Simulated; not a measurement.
How far is PAW off for LuAl3?

```yaml
crystal:
  lattice:
    - [4.16854, 0.00000, 0.00000]
    - [0.00000, 4.16854, 0.00000]
    - [0.00000, 0.00000, 4.16854]
  atoms:
    - { symbol: Lu, position: [0.00000, 0.00000, 0.00000] }
    - { symbol: Al, position: [0.00000, 0.50000, 0.50000] }
    - { symbol: Al, position: [0.50000, 0.50000, 0.00000] }
    - { symbol: Al, position: [0.50000, 0.00000, 0.50000] }
```

Atoms are numbered in the order listed.

The cell is the one relaxed in the Materials Project (mp-2805), not relaxed further here; entries there can be hypothetical.

Spin–orbit coupling is left out, though it moves levels of the heavy atoms by tenths of an eV or more.

Methods: DFT, PBEsol, PAW with the program's default frozen-core files, scalar-relativistic; DFT, PBEsol, all-electron PAW with datasets made for the crystal, scalar-relativistic; DFT, PBEsol, all-electron LAPW, scalar-relativistic.

For PAW: a Γ-centred 10×10×10 k mesh, Fermi–Dirac smearing of 0.05 eV, cutoff 420 eV, no spin polarisation; the PAW files were made with PBE, and the program remakes their frozen cores for this functional. The crystal-made all-electron datasets (AE datasets) take a cutoff of 340 eV at this cell. LAPW targets a basis error of 1 meV/atom. The runs share mesh, smearing and spin set-up. Plane-wave (PAW) pressures include the program's estimate of the Pulay term.

Stress and pressure are positive in compression.

Spin–orbit coupling is left out, which moves gradients at and beside heavy atoms by some per cent and at worst by a factor of two.

In a metal, gradients converge slowly with the k mesh: the values move by tens of per cent from one mesh to another, at times in sign, so only the comparison on one mesh counts.

Levels count from the Fermi level.

```json
{"quantity": "pressure (GPa)", "PAW": "-1.42", "AE datasets": "-1.44", "LAPW": "-1.43"}
{"quantity": "highest filled level at M (eV)", "PAW": "-0.605", "AE datasets": "-0.606", "LAPW": "-0.606"}
{"quantity": "lowest empty level at M (eV)", "PAW": "1.172", "AE datasets": "1.175", "LAPW": "1.175"}
{"quantity": "highest filled level at Γ (eV)", "PAW": "-1.565", "AE datasets": "-1.569", "LAPW": "-1.569"}
{"quantity": "lowest empty level at Γ (eV)", "PAW": "1.043", "AE datasets": "1.051", "LAPW": "1.051"}
{"quantity": "highest filled level at X (eV)", "PAW": "-1.660", "AE datasets": "-1.660", "LAPW": "-1.660"}
{"quantity": "lowest empty level at X (eV)", "PAW": "0.508", "AE datasets": "0.505", "LAPW": "0.505"}
{"quantity": "field gradient Vzz at Al2 (10²¹ V/m²)", "PAW": "2.22", "AE datasets": "2.24", "LAPW": "–"}
```

PAW's pressure differs from the LAPW value by about 0.01 GPa or less. Datasets made for the crystal and LAPW share parts of one code, so their agreement isn't an independent check.

Timing: 3 timed runs behind this (inputs of 4 atoms) needed 27 to 42 s of wall time each, on one thread (processor not recorded). The program was a development build.
